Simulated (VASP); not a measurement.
# CsLiMoO4 (F-43m) in VASP: settings compared, part 2 of 3

VASP 6.6.1. The steps go on from the part before.

### Step 4. Optical spectrum, PBEsol

INCAR

```
SYSTEM = CsLiMoO4
  PREC = Accurate
  ENCUT = 520
  EDIFF = 1E-7
  ISMEAR = 0
  SIGMA = 0.03
  LREAL = .FALSE.
  LASPH = .TRUE.
  NELM = 80
  ALGO = Normal
  ISIF = 2
  LWAVE = .FALSE.
  LCHARG = .FALSE.
  GGA = PS
  LOPTICS = .TRUE.
  NBANDS = 57
  NEDOS = 1000
  CSHIFT = 0.1
  KPAR = 2
```

KPOINTS

```
Automatic mesh
0
G
  6 6 6
  0 0 0
```

POSCAR

```
CsLiMoO4                                
1.0
    0.0000000000      4.2014808303      4.2014808303
    4.2014808303      0.0000000000      4.2014808303
    4.2014808303      4.2014808303      0.0000000000
  Cs              Li              Mo              O             
     1     1     1     4
Direct
     0.7500000000000000    0.7500000000000000    0.7500000000000000
     0.5000000000000000    0.5000000000000000    0.5000000000000000
     0.2500000000000000    0.2500000000000000    0.2500000000000000
     0.8860841868732271    0.3713052710422576    0.3713052710422576
     0.3713052710422576    0.3713052710422576    0.8860841868732271
     0.3713052710422576    0.8860841868732271    0.3713052710422576
     0.3713052710422576    0.3713052710422576    0.3713052710422576
```

Potentials or basis: VASP PAW PBE potentials, release 64 (Cs_sv, Li_sv, Mo_sv, O).

Command:

```sh
> cat potpaw_PBE.64/Cs_sv/POTCAR potpaw_PBE.64/Li_sv/POTCAR potpaw_PBE.64/Mo_sv/POTCAR potpaw_PBE.64/O/POTCAR > POTCAR
> mpirun -np 2 vasp_std > vasp.out
```

OUTCAR:

```text
SYSTEM = CsLiMoO4
   PREC = Accurate
   ENCUT = 520
   EDIFF = 1E-7
   ISMEAR = 0
   LREAL = .FALSE.
   LASPH = .TRUE.
   NELM = 80
   ISIF = 2
   GGA = PS

 ion  position               nearest neighbor table
   1  0.750  0.750  0.750-
   2  0.500  0.500  0.500-   7 1.87   5 1.87   6 1.87   4 1.87
   3  0.250  0.250  0.250-   4 1.77   5 1.77   6 1.77   7 1.77
   4  0.886  0.371  0.371-   3 1.77   2 1.87
   5  0.371  0.371  0.886-   3 1.77   2 1.87
   6  0.371  0.886  0.371-   3 1.77   2 1.87
   7  0.371  0.371  0.371-   3 1.77   2 1.87

  LATTYP: Found a face centered cubic cell.
 ALAT       =     8.4029616606

  Lattice vectors:
[... 877 lines left out ...]
     0.97193     0.00850     0.00850     0.00850     0.00000     0.00000     0.00000
     1.94386     0.02039     0.02039     0.02039     0.00000     0.00000     0.00000
     2.91579     0.04479     0.04479     0.04479     0.00000    -0.00000     0.00000
     3.88772     0.14252     0.14252     0.14252     0.00000    -0.00000     0.00000
     4.85965     4.60306     4.60306     4.60306     0.00000     0.00000     0.00000
[... 92 lines left out ...]
    95.24923     0.00007     0.00007     0.00007     0.00000     0.00000     0.00000
    96.22116     0.00006     0.00006     0.00006     0.00000     0.00000     0.00000

  frequency dependent      REAL DIELECTRIC FUNCTION (independent particle, no local field effects) density-density
     E(ev)        X           Y           Z          XY          YZ          ZX
  --------------------------------------------------------------------------------------------------------------
     0.00000     3.17336     3.17336     3.17336     0.00000     0.00000     0.00000
     0.97193     3.21348     3.21348     3.21348     0.00000     0.00000     0.00000
     1.94386     3.34886     3.34886     3.34886    -0.00000    -0.00000     0.00000
     2.91579     3.64671     3.64671     3.64671    -0.00000     0.00000     0.00000
     3.88772     4.40972     4.40972     4.40972     0.00000     0.00000     0.00000
     4.85965     4.20452     4.20452     4.20452    -0.00000    -0.00000    -0.00000
[... 92 lines left out ...]
    95.24923     0.97079     0.97079     0.97079     0.00000     0.00000     0.00000
    96.22116     0.97141     0.97141     0.97141     0.00000     0.00000     0.00000

  frequency dependent IMAGINARY DIELECTRIC FUNCTION (independent particle, no local field effects) current-current
     E(ev)      X         Y         Z        XY        YZ        ZX
  --------------------------------------------------------------------------------------------------------------
     0.00000     4.47306     4.47306     4.47306     0.00000    -0.00000     0.00000
     0.97193     0.46390     0.46390     0.46390     0.00000    -0.00000     0.00000
     1.94386     0.26202     0.26202     0.26202     0.00000    -0.00000     0.00000
     2.91579     0.22630     0.22630     0.22630     0.00000    -0.00000     0.00000
     3.88772     0.31799     0.31799     0.31799     0.00000    -0.00000     0.00000
     4.85965     4.73015     4.73015     4.73015     0.00000    -0.00000     0.00000
[... 92 lines left out ...]
    95.24923     0.00000     0.00000     0.00000    -0.00000    -0.00000     0.00000
    96.22116     0.00000     0.00000     0.00000    -0.00000    -0.00000     0.00000

  frequency dependent      REAL DIELECTRIC FUNCTION (independent particle, no local field effects) current-current
     E(ev)        X           Y           Z          XY          YZ          ZX
  --------------------------------------------------------------------------------------------------------------
     0.00000     3.17171     3.17171     3.17171    -0.00000     0.00000    -0.00000
     0.97193     3.21133     3.21133     3.21133    -0.00000     0.00000    -0.00000
     1.94386     3.34635     3.34635     3.34635    -0.00000     0.00000     0.00000
     2.91579     3.64323     3.64323     3.64323    -0.00000     0.00000     0.00000
     3.88772     4.40215     4.40215     4.40215    -0.00000     0.00000     0.00000
     4.85965     4.00535     4.00535     4.00535    -0.00000    -0.00000    -0.00000
[... 92 lines left out ...]
    95.24923     0.97079     0.97079     0.97079     0.00000    -0.00000     0.00000
    96.22116     0.97141     0.97141     0.97141     0.00000    -0.00000     0.00000
```

Wall time 62 s (2 MPI ranks of Intel Xeon Platinum 8488C (Sapphire Rapids), shared host); peak memory 0.49 GiB.

What came out:

```yaml
Free_energy: -50.7998 eV
Largest_force: 0.003 eV/Å
Band_gap_on_the_k_mesh: 4.45 eV, indirect (least direct gap 4.63 eV)
```

Forces in eV/Å, atoms in the order of the input:
```
Cs   0.000  0.000  0.000
Li   0.000  0.000  0.000
Mo   0.000  0.000  0.000
O    0.002 -0.002 -0.002
O   -0.002 -0.002  0.002
O   -0.002  0.002 -0.002
O    0.002  0.002  0.002
```

Dielectric function (mean over the directions given):
```csv
energy (eV),real part,imaginary part
0.29,3.18,0.00
0.78,3.20,0.01
1.26,3.24,0.01
1.75,3.31,0.02
2.24,3.42,0.03
2.72,3.57,0.04
3.30,3.86,0.07
3.79,4.28,0.12
4.28,5.24,0.35
4.76,5.89,4.59
5.25,2.74,3.10
5.73,1.90,2.81
6.32,3.35,1.64
6.80,3.01,3.19
7.29,2.32,2.31
7.78,3.33,3.65
8.26,2.37,4.30
8.84,0.44,2.64
9.33,1.04,2.84
9.82,0.21,3.34
10.30,-0.19,1.24
10.79,0.71,1.20
11.27,0.89,1.14
11.86,1.00,1.47
12.34,1.04,0.94
12.83,1.29,0.95
13.32,2.30,1.06
13.80,2.27,2.13
14.38,1.41,3.11
14.87,-1.18,4.30
15.36,-0.74,1.41
15.84,-0.47,1.07
16.33,-0.29,1.05
16.81,-0.10,0.72
17.40,0.07,0.73
17.88,0.19,0.72
18.37,0.15,0.78
18.86,0.18,0.65
19.34,0.22,0.59
19.92,0.30,0.75
```

Caveat: the cutoff is under 1.25 times the usual one of these potentials, so pressure, stress and relaxed cells hold a basis-set (Pulay) error; spectra need much finer meshes, so this one isn't converged; independent-particle spectra lack excitons; the PAW data sets were made with another functional, which shifts forces and pressure a little; spin-orbit coupling is left out, which moves the levels of the heavy elements. A hybrid or GW would open this gap; PBEsol tends to underestimate it.

### Step 5. Band structure, PBEsol

INCAR

```
SYSTEM = CsLiMoO4
PREC = Accurate ; ENCUT = 520
EDIFF = 1E-7 ; ISMEAR = 0
SIGMA = 0.03 ; LREAL = .False.
LASPH = .True. ; NELM = 80
ALGO = Normal ; ISIF = 2
LWAVE = .False. ; LCHARG = .False.
LMAXMIX = 4 ; GGA = PS
KPAR = 2
```

KPOINTS

```
regular mesh
0
Gamma
  4 4 4
  0 0 0
```

POSCAR is that of step 4.

KPOINTS_OPT

```
explicit points
6
Reciprocal
 0.0000000000  0.0000000000  0.0000000000 1
 0.3750000000  0.3750000000  0.7500000000 1
 0.5000000000  0.5000000000  0.5000000000 1
 0.6250000000  0.2500000000  0.6250000000 1
 0.5000000000  0.2500000000  0.7500000000 1
 0.5000000000  0.0000000000  0.5000000000 1
```

Potentials or basis: VASP PAW PBE potentials, release 64 (Cs_sv, Li_sv, Mo_sv, O).

Command:

```sh
> cat potpaw_PBE.64/Cs_sv/POTCAR potpaw_PBE.64/Li_sv/POTCAR potpaw_PBE.64/Mo_sv/POTCAR potpaw_PBE.64/O/POTCAR > POTCAR
> mpirun -np 2 vasp_std > vasp.out
```

OUTCAR:

```text
SYSTEM = CsLiMoO4
   PREC = Accurate
   ENCUT = 520
   EDIFF = 1E-7
   ISMEAR = 0
   LREAL = .False.
   LASPH = .True.
   NELM = 80
   ISIF = 2
   GGA = PS

 ion  position               nearest neighbor table
   1  0.750  0.750  0.750-
   2  0.500  0.500  0.500-   7 1.87   5 1.87   6 1.87   4 1.87
   3  0.250  0.250  0.250-   4 1.77   5 1.77   6 1.77   7 1.77
   4  0.886  0.371  0.371-   3 1.77   2 1.87
   5  0.371  0.371  0.886-   3 1.77   2 1.87
   6  0.371  0.886  0.371-   3 1.77   2 1.87
   7  0.371  0.371  0.371-   3 1.77   2 1.87

  LATTYP: Found a face centered cubic cell.
 ALAT       =     8.4029616606

  Lattice vectors:

 A1 = (   0.0000000000,   4.2014808303,   4.2014808303)
 A2 = (   4.2014808303,   0.0000000000,   4.2014808303)
 A3 = (   4.2014808303,   4.2014808303,   0.0000000000)

Analysis of symmetry for initial positions (statically):
=====================================================================
 Subroutine PRICEL returns:
 Original cell was already a primitive cell.

[... 167 lines left out ...]
 cond. band min:       3.4589524673   @ k =   0.5000   0.5000   0.0000
 fundamental gap:      4.4470898108
 Fermi energy:        -0.6641277742

 k-point     1 :       0.0000    0.0000    0.0000
  band No.  band energies     occupation
      1     -61.1063      2.00000
      2     -41.7835      2.00000
      3     -35.5118      2.00000
      4     -35.5118      2.00000
      5     -35.5118      2.00000
      6     -20.1458      2.00000
[... 253 lines left out ...]
     29       5.4857      0.00000
     30       5.5278      0.00000

------------------------ aborting loop because EDIFF is reached ----------------------------------------

  FORCE on cell =-STRESS in cart. coord.  units (eV):
  Direction    XX          YY          ZZ          XY          YZ          ZX
  --------------------------------------------------------------------------------------
  -------------------------------------------------------------------------------------
  Total        0.0908456      0.0908456      0.0908456     -0.0000000      0.0000000      0.0000000
  in kB        0.9812447      0.9812447      0.9812447     -0.0000000      0.0000000      0.0000000
  external PRESSURE =       0.9812447 kB  Pullay stress =       0.0000000 kB

 VOLUME and BASIS-vectors are now :
 -----------------------------------------------------------------------------
  energy-cutoff  :      520.00
  volume of cell :      148.33
      direct lattice vectors                 reciprocal lattice vectors
     0.000000000  4.201480830  4.201480830    -0.119005660  0.119005660  0.119005660
     4.201480830  0.000000000  4.201480830     0.119005660 -0.119005660  0.119005660
     4.201480830  4.201480830  0.000000000     0.119005660  0.119005660 -0.119005660

 POSITION                                       TOTAL-FORCE (eV/Angst)
 -----------------------------------------------------------------------------------
      6.30222      6.30222      6.30222        -0.000000     -0.000000     -0.000000
      4.20148      4.20148      4.20148        -0.000000     -0.000000     -0.000000
      2.10074      2.10074      2.10074        -0.000000     -0.000000     -0.000000
      3.12006      5.28290      5.28290         0.001798     -0.001798     -0.001798
      5.28290      5.28290      3.12006        -0.001798     -0.001798      0.001798
      5.28290      3.12006      5.28290        -0.001798      0.001798     -0.001798
      3.12006      3.12006      3.12006         0.001798      0.001798      0.001798
 -----------------------------------------------------------------------------------
    total drift:                                0.000000      0.000000      0.000000

  FREE ENERGIE OF THE ION-ELECTRON SYSTEM (eV)
  ---------------------------------------------------
  free  energy   TOTEN  =       -50.7997509431 eV

  energy  without entropy=      -50.7997509431  energy(sigma->0) =      -50.79975094
```

OSZICAR:

```text
N       E                     dE             d eps       ncg     rms          rms(c)
DAV:   1     0.462897016982E+03    0.46290E+03   -0.26558E+04   504   0.156E+03
DAV:   2    -0.280373239589E+02   -0.49093E+03   -0.47681E+03   658   0.385E+02
DAV:   3    -0.619564555974E+02   -0.33919E+02   -0.33819E+02   660   0.106E+02
[... 15 lines left out ...]
   1 F= -.50799751E+02 E0= -.50799751E+02  d E =-.323601E-53
       N       E                     dE             ncg
DAV:   1    -0.110900961577E+04   -0.76810E+04      408
DAV:   2    -0.362268056992E+04   -0.25137E+04      450
DAV:   3    -0.381142166015E+04   -0.18874E+03      510
DAV:   4    -0.381883664478E+04   -0.74150E+01      586
DAV:   5    -0.381894340762E+04   -0.10676E+00      494
DAV:   6    -0.381894494955E+04   -0.15419E-02      482
DAV:   7    -0.381894499208E+04   -0.42524E-04      502
DAV:   8    -0.381894499316E+04   -0.10851E-05      496
DAV:   9    -0.381894499318E+04   -0.18952E-07      300
```

stdout:

```text
POSCAR found type information on POSCAR CsLiMoO
 POSCAR found :  4 types and       7 ions
 scaLAPACK will be used
 -----------------------------------------------------------------------------
|                                                                             |
|                                                                             |
|     You enforced a specific xc type in the INCAR file but a different       |
|     I HOPE YOU KNOW WHAT YOU ARE DOING!                                     |
|                                                                             |
 -----------------------------------------------------------------------------

 LDA part: xc-table for (Slater+PW92), standard interpolation
 POSCAR, INCAR and KPOINTS ok, starting setup
 FFT: planning ... GRIDC
 FFT: planning ... GRID_SOFT
 FFT: planning ... GRID
 WAVECAR not read
 entering main loop
 Start KPOINTS_OPT (optional k-point list driver)
k-point batch [1-6\6]
```

Run time: 32 s. Hardware: 2 MPI ranks of Intel Xeon Platinum 8488C (Sapphire Rapids), shared host; peak memory 0.36 GiB.

What came out:

```yaml
Free_energy: -50.7998 eV
Largest_force: 0.003 eV/Å
Band_gap_on_the_k_mesh: 4.45 eV, indirect (least direct gap 4.63 eV)
Band_gap_along_the_path: 4.45 eV, indirect (least direct gap 4.63 eV)
```

Forces on the atoms (eV/Å):
```
Cs   0.000  0.000  0.000
Li   0.000  0.000  0.000
Mo   0.000  0.000  0.000
O    0.002 -0.002 -0.002
O   -0.002 -0.002  0.002
O   -0.002  0.002 -0.002
O    0.002  0.002  0.002
```

Caveat: the cutoff is under 1.25 times the usual one of these potentials, so pressure, stress and relaxed cells hold a basis-set (Pulay) error; the PAW data sets were made with another functional, which shifts forces and pressure a little; spin-orbit coupling is left out, which moves the levels of the heavy elements.

(Continued in part 3 of 3.)
